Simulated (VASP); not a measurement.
A run of VASP 6.6.1 is set up as follows.

Contents of INCAR:

```
  PREC = Accurate
  ENCUT = 600
  EDIFF = 1E-6
  ISMEAR = 0
  SIGMA = 0.02
  LREAL = False
  LASPH = True
  NELM = 80
  ALGO = Normal
  ISIF = 3
  LWAVE = False
  LCHARG = False
  GGA = CA
  IBRION = 2
  NSW = 40
  EDIFFG = -0.005
  KPAR = 2
```

KPOINTS

```
regular mesh
0
Gamma
  8 8 8
```

File POSCAR:

```
Al2O3
1.0
    1.5008432480      0.8665122532      5.7667137800
   -1.5008432480      0.8665122532      5.7667137800
    0.0000000000     -1.7330245065      5.7667137800
Al O
2 3
Direct
    0.3067396100      0.3067396100      0.3067396100
    0.8070612800      0.8070612800      0.8070612800
    0.1934948100      0.1934948100      0.1934948100
    0.4178758700      0.4178758700      0.4178758700
    0.9718274100      0.9718274100      0.9718274100
```

Potentials or basis: VASP PAW LDA potentials, release 64 (Al, O).

The run is started by

```console
$ cat potpaw_LDA.64/Al/POTCAR potpaw_LDA.64/O/POTCAR > POTCAR
$ mpirun -np 2 vasp_std > vasp.out
```

Q: Estimate the band gap on the k mesh.

A: 4.34 eV, direct.

Q: Predict the relaxed volume.

A: 8.86 Å³/atom.

Q: Estimate the space group after relaxing (to 0.05 Å).

A: R3m (No. 160).

Q: What does it give for the relaxed cell?

A: a = 5.971 Å, b = 5.971 Å, c = 5.971 Å, α = 29.02°, β = 29.02°, γ = 29.02°.

Final structure:
```xyz
5
Lattice="1.4961 0.8638 5.7161 -1.4961 0.8638 5.7161 0.0000 -1.7275 5.7161" Properties=species:S:1:pos:R:3 pbc="T T T"
Al    0.0000    0.0000    5.2587
Al    0.0000    0.0000   13.8397
O     0.0000    0.0000    3.3190
O     0.0000    0.0000    7.1665
O     0.0000    0.0000   16.6655
```

A k mesh can miss the band edges.

Time and hardware: the LDA cell relaxation behind this (5 atoms in its input) took 3.5 min (wall time) on 2 MPI ranks of Intel Xeon Platinum 8175M (Skylake/Cascade Lake). The host was shared with other jobs.
